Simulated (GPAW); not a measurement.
# TiNi (Pm-3m) in GPAW: a series of runs, part 2 of 3

GPAW 26.7.0. The steps go on from the part before.

## Step 3: Relaxation of cell and atoms, revPBE+D3(BJ), collinear spin, ferromagnetic start

run.py reads:

```python
from ase import Atoms
from ase.calculators.mixing import SumCalculator
from ase.filters import FrechetCellFilter
from ase.io import write
from ase.optimize import BFGS
from dftd3.ase import DFTD3
from gpaw import GPAW, PW

atoms = Atoms(['Ni', 'Ti'],
              cell=[[2.98806613, 0.0, 0.0],
                    [0.0, 2.98806613, 0.0],
                    [0.0, 0.0, 2.98806613]],
              scaled_positions=[[0.0, 0.0, 0.0],
                                [0.5, 0.5, 0.5]],
              pbc=True)
atoms.set_initial_magnetic_moments([1.0, 1.0])

calc = GPAW(mode=PW(600),
            xc='revPBE',
            kpts={'size': (9, 9, 9), 'gamma': True},
            occupations={'name': 'fermi-dirac', 'width': 0.05},
            nbands=27,
            convergence={'density': 1e-05, 'forces': 0.0001},
            maxiter=150,
            txt='gpaw.txt')
atoms.calc = SumCalculator([calc, DFTD3(method='revpbe', damping='d3bj')])
opt = BFGS(FrechetCellFilter(atoms), trajectory='relax.traj', logfile='-')
done = opt.run(fmax=0.02, steps=40)
calc.write('gs.gpw')
write('result.traj', atoms)
print('Converged:', done)
print('Cell:', atoms.cell.cellpar().round(4))
print('Volume:', round(atoms.get_volume(), 4))
print(atoms.get_scaled_positions().round(5))
```

Potentials or basis: the program's PAW data sets (release 1.2.1) made for this functional, pw.

Started as:

```sh
OMP_NUM_THREADS=1 python run.py
```

Hardware: 1 thread of Arm Neoverse V1, shared host.

The run converged. Its results:

| Property | Result |
| --- | --- |
| Free energy | -16.0701 eV |
| Relaxed volume | 12.87 Å³/atom |
| Relaxed cell | a = 2.952 Å, b = 2.952 Å, c = 2.952 Å, α = 90.00°, β = 90.00°, γ = 90.00° |
| Space group after relaxing (to 0.05 Å) | Pm-3m (No. 221) |
| Energy gained by relaxing | 7.0 meV/atom |
| Ionic steps | 3 |
| Pressure after relaxing | 0.2 GPa |
| Band gap on the k mesh | none (metal or under the smearing width) |
| Net moment | 0.00 μB per cell |
| Dispersion energy per atom | -1.102 eV |

The path:
```tsv
step	energy change (eV)	largest force (eV/Å)	pressure (GPa)	volume (Å³)
1	0.0000	0.0000	-5.86	26.68
2	-0.0079	0.0000	-4.20	26.40
3	-0.0140	0.0000	0.21	25.74
```

Final structure:
```
Ni Ti
1.0
     2.95247    0.00000    0.00000
     0.00000    2.95247    0.00000
     0.00000    0.00000    2.95247
Ni Ti
1 1
Direct
  0.00000 0.00000 0.00000
  0.50000 0.50000 0.50000
```

Levels at points of the mesh, in eV from the Fermi level:
Spin up:
```tsv
k point	band 11	band 12	band 13	band 14	band 15	band 16	band 17	band 18
(0.00, 0.00, 0.00)	-2.11	-2.11	-2.11	0.47	0.47	2.73	2.73	2.73
```
Spin down:
```csv
k point,band 12,band 13,band 14,band 15,band 16,band 17
"(0.00, 0.00, 0.00)",-2.11,-2.11,0.47,0.47,2.73,2.73
```

Caveat: each step starts from the last one's moments, so a moment once lost doesn't come back; the stock nickel data set gives pressures a few GPa off other programs; the real-space grid changes only in steps as the cell moves; pairwise dispersion overbinds metals, which lowers pressure and volume.

## Step 4: Relaxation of cell and atoms, revPBE+D4, collinear spin, ferromagnetic start

run.py reads:

```python
from ase.calculators.mixing import SumCalculator
from ase.filters import FrechetCellFilter
from ase.io import read, write
from ase.optimize import FIRE
from dftd4.ase import DFTD4
from gpaw import GPAW, PW

atoms = read('TiNi.xyz')
atoms.set_initial_magnetic_moments([1.0, 1.0])

calc = GPAW(mode=PW(600),
            xc='revPBE',
            kpts={'size': (9, 9, 9), 'gamma': True},
            occupations={'name': 'fermi-dirac', 'width': 0.05},
            nbands=27,
            convergence={'density': 1e-05, 'forces': 0.0001},
            maxiter=150,
            txt='gpaw.txt')
atoms.calc = SumCalculator([calc, DFTD4(method='revpbe')])
opt = FIRE(FrechetCellFilter(atoms), trajectory='relax.traj', logfile='-')
done = opt.run(fmax=0.05, steps=100)
calc.write('gs.gpw')
write('result.traj', atoms)
print('Converged:', done)
print('Cell:', atoms.cell.cellpar().round(4))
print('Volume:', round(atoms.get_volume(), 4))
print(atoms.get_scaled_positions().round(5))
```

TiNi.xyz reads:

```xyz
2
Lattice="2.9880661300 0.0000000000 0.0000000000 0.0000000000 2.9880661300 0.0000000000 0.0000000000 0.0000000000 2.9880661300" Properties=species:S:1:pos:R:3 pbc="T T T"
Ni     0.0000000000      0.0000000000      0.0000000000
Ti     1.4940330650      1.4940330650      1.4940330650
```

Potentials or basis: the program's PAW data sets (release 1.2.1) made for this functional, pw.

Started as:

```sh
OMP_NUM_THREADS=1 python run.py
```

gpaw.txt:

```text
__  _  _
 | _ |_)|_||  |
 |__||  | ||/\| - 26.7.0

Input parameters:
  mode=PW(ecut=600.0),
  convergence={'density': 1e-05, 'forces': 0.0001},
  kpts=MonkhorstPack(size=(9, 9, 9), gamma=True),
  maxiter=150,
  nbands=27,
  occupations=Occupations(name='fermi-dirac', width=0.05),
  xc=XC(name='revPBE')

Diagonalizing LCAO Hamiltonian
Converting LCAO to pw mode
   .------.
  /|      |
 * |      |
 | |  Ti  |
 | .------.
 |/      /
 Ni-----*

Atoms  # Å, Bohr magnetons
|   | symbol |        x |        y |        z |    initial magnetic moments |
|---|--------|----------|----------|----------|-----------------------------|
| 0 |     Ni | 0.000000 | 0.000000 | 0.000000 | ( 0.0000,  0.0000,  1.0000) |
| 1 |     Ti | 1.494033 | 1.494033 | 1.494033 | ( 0.0000,  0.0000,  1.0000) |

Unit cell  # Å
| periodic |        x |        y |        z |  lengths |    angles |
|----------|----------|----------|----------|----------|-----------|
|      yes | 2.988066 | 0.000000 | 0.000000 | 2.988066 | 90.000000 |
|      yes | 0.000000 | 2.988066 | 0.000000 | 2.988066 | 90.000000 |
|      yes | 0.000000 | 0.000000 | 2.988066 | 2.988066 | 90.000000 |

Number of symmetries: 48
Symmetry operations  # r_c * U_cc + t_c -> r_c
|    | kind |            matrix            |
|----|------|------------------------------|
|  0 |  E   |  1, 0, 0,  0, 1, 0,  0, 0, 1 |
|  1 |  σ   |  1, 0, 0,  0, 1, 0,  0, 0,-1 |
|  2 |  σ   |  1, 0, 0,  0, 0, 1,  0, 1, 0 |
|  3 |  C4  |  1, 0, 0,  0, 0, 1,  0,-1, 0 |
|  4 |  C4  |  1, 0, 0,  0, 0,-1,  0, 1, 0 |
|  5 |  σ   |  1, 0, 0,  0, 0,-1,  0,-1, 0 |
|  6 |  σ   |  1, 0, 0,  0,-1, 0,  0, 0, 1 |
|  7 |  C2  |  1, 0, 0,  0,-1, 0,  0, 0,-1 |
|  8 |  σ   |  0, 1, 0,  1, 0, 0,  0, 0, 1 |
|  9 |  C2  |  0, 1, 0,  1, 0, 0,  0, 0,-1 |
| 10 |  C3  |  0, 1, 0,  0, 0, 1,  1, 0, 0 |
| 11 |  S6  |  0, 1, 0,  0, 0, 1, -1, 0, 0 |
| 12 |  S6  |  0, 1, 0,  0, 0,-1,  1, 0, 0 |
| 13 |  C3  |  0, 1, 0,  0, 0,-1, -1, 0, 0 |
[... 250 lines left out ...]
Forces  # eV/Ang
|        x |        y |        z |
|----------|----------|----------|
|  0.00000 |  0.00000 |  0.00000 |  # Ni   0
| -0.00000 | -0.00000 | -0.00000 |  # Ti   1

Interpolating wave functions to new cell

           Ti

       Ni

Atoms  # Å, Bohr magnetons
|   | symbol |        x |         y |        z |    initial magnetic moments |
|---|--------|----------|-----------|----------|-----------------------------|
| 0 |     Ni | 0.000000 | -0.000000 | 0.000000 | ( 0.0000,  0.0000,  0.0000) |
| 1 |     Ti | 1.494829 |  1.494829 | 1.494829 | ( 0.0000,  0.0000,  0.0000) |

Unit cell  # Å
| periodic |         x |         y |        z |  lengths |    angles |
|----------|-----------|-----------|----------|----------|-----------|
|      yes |  2.989657 | -0.000000 | 0.000000 | 2.989657 | 90.000000 |
|      yes | -0.000000 |  2.989657 | 0.000000 | 2.989657 | 90.000000 |
|      yes |  0.000000 |  0.000000 | 2.989657 | 2.989657 | 90.000000 |

Number of symmetries: 48
Symmetry operations  # r_c * U_cc + t_c -> r_c
|    | kind |            matrix            |
|----|------|------------------------------|
|  0 |  E   |  1, 0, 0,  0, 1, 0,  0, 0, 1 |
|  1 |  σ   |  1, 0, 0,  0, 1, 0,  0, 0,-1 |
|  2 |  σ   |  1, 0, 0,  0, 0, 1,  0, 1, 0 |
|  3 |  C4  |  1, 0, 0,  0, 0, 1,  0,-1, 0 |
|  4 |  C4  |  1, 0, 0,  0, 0,-1,  0, 1, 0 |
|  5 |  σ   |  1, 0, 0,  0, 0,-1,  0,-1, 0 |
|  6 |  σ   |  1, 0, 0,  0,-1, 0,  0, 0, 1 |
|  7 |  C2  |  1, 0, 0,  0,-1, 0,  0, 0,-1 |
|  8 |  σ   |  0, 1, 0,  1, 0, 0,  0, 0, 1 |
|  9 |  C2  |  0, 1, 0,  1, 0, 0,  0, 0,-1 |
| 10 |  C3  |  0, 1, 0,  0, 0, 1,  1, 0, 0 |
| 11 |  S6  |  0, 1, 0,  0, 0, 1, -1, 0, 0 |
| 12 |  S6  |  0, 1, 0,  0, 0,-1,  1, 0, 0 |
| 13 |  C3  |  0, 1, 0,  0, 0,-1, -1, 0, 0 |
[... 236 lines left out ...]
Stress tensor  # eV/Ang^3
|         x |         y |         z |
|-----------|-----------|-----------|
| -0.043619 |  0.000000 |  0.000000 |
|  0.000000 | -0.043619 |  0.000000 |
|  0.000000 |  0.000000 | -0.043619 |

Forces  # eV/Ang
|        x |       y |       z |
|----------|---------|---------|
| -0.00000 | 0.00000 | 0.00000 |  # Ni   0
| -0.00000 | 0.00000 | 0.00000 |  # Ti   1

Interpolating wave functions to new cell

            Ti

       Ni

Atoms  # Å, Bohr magnetons
|   | symbol |        x |         y |        z |    initial magnetic moments |
|---|--------|----------|-----------|----------|-----------------------------|
| 0 |     Ni | 0.000000 | -0.000000 | 0.000000 | ( 0.0000,  0.0000,  0.0000) |
| 1 |     Ti | 1.496255 |  1.496255 | 1.496255 | ( 0.0000,  0.0000,  0.0000) |

Unit cell  # Å
| periodic |         x |         y |         z |  lengths |    angles |
|----------|-----------|-----------|-----------|----------|-----------|
|      yes |  2.992510 | -0.000000 | -0.000000 | 2.992510 | 90.000000 |
|      yes | -0.000000 |  2.992510 |  0.000000 | 2.992510 | 90.000000 |
|      yes | -0.000000 |  0.000000 |  2.992510 | 2.992510 | 90.000000 |

Number of symmetries: 48
Symmetry operations  # r_c * U_cc + t_c -> r_c
|    | kind |            matrix            |
|----|------|------------------------------|
|  0 |  E   |  1, 0, 0,  0, 1, 0,  0, 0, 1 |
|  1 |  σ   |  1, 0, 0,  0, 1, 0,  0, 0,-1 |
|  2 |  σ   |  1, 0, 0,  0, 0, 1,  0, 1, 0 |
|  3 |  C4  |  1, 0, 0,  0, 0, 1,  0,-1, 0 |
|  4 |  C4  |  1, 0, 0,  0, 0,-1,  0, 1, 0 |
|  5 |  σ   |  1, 0, 0,  0, 0,-1,  0,-1, 0 |
|  6 |  σ   |  1, 0, 0,  0,-1, 0,  0, 0, 1 |
|  7 |  C2  |  1, 0, 0,  0,-1, 0,  0, 0,-1 |
|  8 |  σ   |  0, 1, 0,  1, 0, 0,  0, 0, 1 |
|  9 |  C2  |  0, 1, 0,  1, 0, 0,  0, 0,-1 |
| 10 |  C3  |  0, 1, 0,  0, 0, 1,  1, 0, 0 |
| 11 |  S6  |  0, 1, 0,  0, 0, 1, -1, 0, 0 |
| 12 |  S6  |  0, 1, 0,  0, 0,-1,  1, 0, 0 |
| 13 |  C3  |  0, 1, 0,  0, 0,-1, -1, 0, 0 |
[... 237 lines left out ...]
Stress tensor  # eV/Ang^3
|         x |         y |         z |
|-----------|-----------|-----------|
| -0.040346 |  0.000000 |  0.000000 |
|  0.000000 | -0.040346 |  0.000000 |
|  0.000000 |  0.000000 | -0.040346 |

Forces  # eV/Ang
|       x |       y |        z |
|---------|---------|----------|
| 0.00000 | 0.00000 | -0.00000 |  # Ni   0
| 0.00000 | 0.00000 |  0.00000 |  # Ti   1

# Writing to gs.gpw (mode='')
```

stdout:

```text
Step          Energy          fmax
FIRE:    0      -14.950974        0.106461
FIRE:    1      -14.951403        0.084324
FIRE:    2      -14.952120        0.044780
Converged: True
Cell: [ 2.9925  2.9925  2.9925 90.     90.     90.    ]
Volume: 26.7983
[[0.  0.  0. ]
 [0.5 0.5 0.5]]
```

Results:

* Free energy: -14.9664 eV
* Relaxed volume: 13.40 Å³/atom
* Relaxed cell: a = 2.993 Å, b = 2.993 Å, c = 2.993 Å, α = 90.00°, β = 90.00°, γ = 90.00°
* Space group after relaxing (to 0.05 Å): Pm-3m (No. 221)
* Energy gained by relaxing: 0.6 meV/atom
* Ionic steps: 3
* Pressure after relaxing: 0.5 GPa
* Band gap on the k mesh: none (metal or under the smearing width)
* Net moment: 0.00 μB per cell
* Dispersion energy per atom: -0.514 eV

Step by step:
```tsv
step	energy change (eV)	largest force (eV/Å)	pressure (GPa)	volume (Å³)
1	0.0000	0.0000	1.28	26.68
2	-0.0004	0.0000	1.01	26.72
3	-0.0011	0.0000	0.54	26.80
```

Final structure:
```cif
data_structure
_symmetry_space_group_name_H-M 'P 1'
_symmetry_Int_Tables_number 1
_cell_length_a 2.9925
_cell_length_b 2.9925
_cell_length_c 2.9925
_cell_angle_alpha 90.000
_cell_angle_beta 90.000
_cell_angle_gamma 90.000
_cell_volume 26.80
loop_
_atom_site_label
_atom_site_type_symbol
_atom_site_fract_x
_atom_site_fract_y
_atom_site_fract_z
_atom_site_occupancy
Ni1 Ni 0.00000 0.00000 0.00000 1
Ti1 Ti 0.50000 0.50000 0.50000 1
```

Levels at points of the mesh, in eV from the Fermi level:
Spin up:
```tsv
k point	band 12	band 13	band 14	band 15	band 16	band 17
(0.00, 0.00, 0.00)	-2.00	-2.00	0.46	0.46	2.59	2.59
```
Spin down:
```csv
k point,band 10,band 11,band 12,band 13,band 14,band 15,band 16,band 17,band 18,band 19
"(0.00, 0.00, 0.00)",-3.92,-2.00,-2.00,-2.00,0.46,0.46,2.59,2.59,2.59,8.58
```

Caveat: each step starts from the last one's moments, so a moment once lost doesn't come back; the stock nickel data set gives pressures a few GPa off other programs; the real-space grid changes only in steps as the cell moves; pairwise dispersion overbinds metals, which lowers pressure and volume.

[end of part 2 of 3]
